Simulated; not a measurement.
Electric field gradients in RbLaS2

```xyz
4
Lattice="2.1567 1.2452 7.6590 -2.1567 1.2452 7.6590 0.0000 -2.4904 7.6590" Properties=species:S:1:pos:R:3 pbc="T T T"
Rb    0.0000    0.0000    0.0000
La    0.0000    0.0000   11.4886
S     0.0000    0.0000   17.6227
S     0.0000    0.0000    5.3545
```

Atoms are numbered in the order listed.

The conventional cell has a = 4.313 Å, b = 4.313 Å, c = 22.977 Å, α = 90.00°, β = 90.00°, γ = 120.00°. Rb (atom 1) has 6 S at 3.39 Å as nearest neighbours. Around La (atom 2) lie 6 S at 2.92 Å. S (atom 3) has 3 La at 2.92 Å as nearest neighbours.

Structure from Materials Project entry mp-9361 (possibly hypothetical), not relaxed further.

All numbers are computed: DFT, PBE, all-electron PAW with datasets made for the crystal, scalar-relativistic; DFT, PBE, PAW with the program's default frozen-core files, scalar-relativistic.

For the crystal-made all-electron datasets (AE datasets): a Γ-centred 7×7×7 k mesh, Fermi–Dirac smearing of 0.02 eV, cutoff 240 eV (chosen by the program for this cell), no spin polarisation. PAW takes a cutoff of 420 eV at this cell. The runs share mesh, smearing and spin set-up.

Spin–orbit coupling is left out, which moves gradients at and beside heavy atoms by some per cent and at worst by a factor of two.

Vzz is the principal value of largest size of the traceless field-gradient tensor, in 10²¹ V/m², and η = (Vxx − Vyy)/Vzz with |Vzz| ≥ |Vyy| ≥ |Vxx|.

(1) Give the field gradient at each independent site.

(2) Taking Q(La-139) = 0.201 b, what quadrupole coupling constant follows at La2 from AE datasets?

Answers

(1) 
```csv
site,site symmetry,"Vzz (η), AE datasets","Vzz (η), PAW"
Rb1,-3m,-4.42 (η = 0.00),-4.49 (η = 0.00)
La2,-3m,6.71 (η = 0.00),6.62 (η = 0.00)
S3,3m,0.43 (η = 0.00),0.43 (η = 0.00)
```

(2) Cq = eQVzz/h = 24.180 MHz × 0.201 × (6.71) = 32.6 MHz.

Timing: of two timed runs behind this (inputs of 4 atoms), the shorter took 39 s of wall time and the longer 42 s, on one thread of Arm Neoverse V2. Launch command: `dft run input.yaml --threads 1 --pin off --max-ram 4096MiB --backend cpu --events-out ev --progress --plain --runs-dir out`. The hosts were shared with other jobs. The program was a development build.
